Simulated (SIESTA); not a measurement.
Runs of SIESTA 5.4.2 on CaPb. The cell holds a slab with vacuum, 6 atoms: a = 3.567 Å, b = 3.567 Å, c = 26.569 Å, α = 90.00°, β = 90.00°, γ = 90.00°. 

| level | potentials or basis | gap on the mesh (eV) | largest force (eV/Å) | work function (eV) |
| --- | --- | --- | --- | --- |
| revPBE | PseudoDojo 0.4 standard (PBE files), DZP (energy shift 0.003 Ry; two zetas on semicore shells; d shell added on Ca) | none | 0.32 | 3.70 |
| RPBE | PseudoDojo 0.4 standard (PBE files), DZP (energy shift 0.003 Ry; two zetas on semicore shells; d shell added on Ca) | none | 0.36 | 3.70 |
| AM05 | PseudoDojo 0.4 standard (PBEsol files), DZP (energy shift 0.003 Ry; two zetas on semicore shells; d shell added on Ca) | none | (a) | 3.76 |
| PBEsol | PseudoDojo 0.4 standard (PBEsol files), DZP (energy shift 0.003 Ry; two zetas on semicore shells; d shell added on Ca) | none | 0.31 | 3.85 |
| LDA | PseudoDojo 0.4 standard (LDA files), DZP (energy shift 0.003 Ry; two zetas on semicore shells; d shell added on Ca) | none | 0.47 | 3.99 |
| WC | PseudoDojo 0.4 standard (PBEsol files), DZP (energy shift 0.003 Ry; two zetas on semicore shells; d shell added on Ca) | none | 0.31 | 3.85 |
| PW91 | PseudoDojo 0.4 standard (PBE files), DZP (energy shift 0.003 Ry; two zetas on semicore shells; d shell added on Ca) | none | (c) | 3.82 |
| BLYP | PseudoDojo 0.4 standard (PBE files), DZP (energy shift 0.003 Ry; two zetas on semicore shells; d shell added on Ca) | none | 0.33 | (b) |

Alike in all rows: task single point; no spin polarisation; cell as given; k mesh 8 × 8 × 1; smearing fermi-dirac 0.05 eV; grid cutoff 800 Ry; energy shift 0.003 Ry.

Question: Estimate the missing entries.

Answer: (a) 0.27; (b) 3.50; (c) 0.20.

Caveats: the basis of atomic orbitals isn't converged, which shifts pressures, moduli and gaps; the potentials were made for another functional, which shifts forces and pressure (some runs).

A k mesh can miss the band edges, and the runs leave out spin-orbit coupling on Pb.

A gap of «none» marks a metal or a gap under the smearing width.

Runs at the PBE level aren't shown here.

Timing: 8 timed runs behind this (inputs of 6 atoms) took 3.9 to 4.5 min of wall time each (median 4.3 min), on one thread of Arm Neoverse V2. Of these: LDA single point, 3.9 min; WC single point, 4.2 min; BLYP single point, 4.3 min; revPBE single point, 4.3 min; AM05 single point, 4.4 min; RPBE single point, 4.5 min. Launch command of the longest: `siesta CaPb.fdf > CaPb.out 2>&1`. Each time covers all that its run computed. The hosts were shared, so the times are rough.
